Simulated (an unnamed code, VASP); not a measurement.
Given: the input of a run of the unnamed code on CdS (Hawleyite).

Contents of input.yaml:

```yaml
crystal:
  lattice:
    - [0.0, 2.9548794012, 2.9548794012]
    - [2.9548794012, 0.0, 2.9548794012]
    - [2.9548794012, 2.9548794012, 0.0]
  atoms:
    - { symbol: Cd, position: [0.0, 0.0, 0.0] }
    - { symbol: S, position: [0.75, 0.75, 0.75] }
hamiltonian:
  xc: pbe
  pseudopotentials: { kind: paw }
kpoints:
  mp_grid: { grid: [8, 8, 8] }
scf:
  occupations: { method: fermi_dirac, width: 0.05 }
output:
  forces: true
  stress: true
  eigenvalues: true
```

Potentials or basis: unnamed-code PAW.

The run is started by

```sh
$ dft run input.yaml --threads 1 --pin off --max-ram 3584MiB --backend cpu --events-out ev --progress --plain --runs-dir out
```

Question: Set up the same calculation for VASP 6.6.1. Potentials there: VASP PAW PBE potentials, release 64 (Cd, S).

Answer: As run (the cutoff follows the program's own potentials):

File INCAR:

```
PREC = Accurate ; ENCUT = 520
EDIFF = 1E-7 ; ISMEAR = -1
SIGMA = 0.05 ; LREAL = F
LASPH = T ; NELM = 80
ALGO = Normal ; ISIF = 2
LWAVE = F ; LCHARG = F
GGA = PE ; NBANDS = 16
```

KPOINTS

```
regular mesh
0
Gamma
  8 8 8
```

File POSCAR:

```
CdS
1.0
    0.0000000000      2.9548794012      2.9548794012
    2.9548794012      0.0000000000      2.9548794012
    2.9548794012      2.9548794012      0.0000000000
Cd S
1 1
Direct
    0.0000000000      0.0000000000      0.0000000000
    0.7500000000      0.7500000000      0.7500000000
```

Potentials or basis: VASP PAW PBE potentials, release 64 (Cd, S).

The run is started by

```console
$ cat potpaw_PBE.64/Cd/POTCAR potpaw_PBE.64/S/POTCAR > POTCAR
$ mpirun -np 1 vasp_std > vasp.out
```

Both were run:

|  | VASP | unnamed code | unnamed code less VASP |
| --- | --- | --- | --- |
| gap on the k mesh at the Fermi level (eV) | 1.06 | 1.06 | -0.002 |
| least direct gap on the mesh (eV) | 1.06 | 1.06 | -0.002 |
| pressure (GPa) | 0.8 | 0.5 | -0.30 |

The two sets of potentials don't hold the same shells in valence.

Run times:

|  | unnamed code | VASP |
| --- | --- | --- |
| wall time | 1.5 s | not given |
| run on | 1 thread | 1 core |
| processor | Intel Xeon at 2.3 GHz | AMD EPYC 7R43 (Zen 3) |
| launch command | `dft run input.yaml --threads 1 --pin off --max-ram 3584MiB --backend cpu --events-out ev --progress --plain --runs-dir out` | `mpirun -np 1 vasp_std > vasp.out` |

Each time is that of a single run on a host shared with other jobs, which can slow it. A time includes anything else that the run computed. The unnamed code was a development build. These times show the scale of the cost.
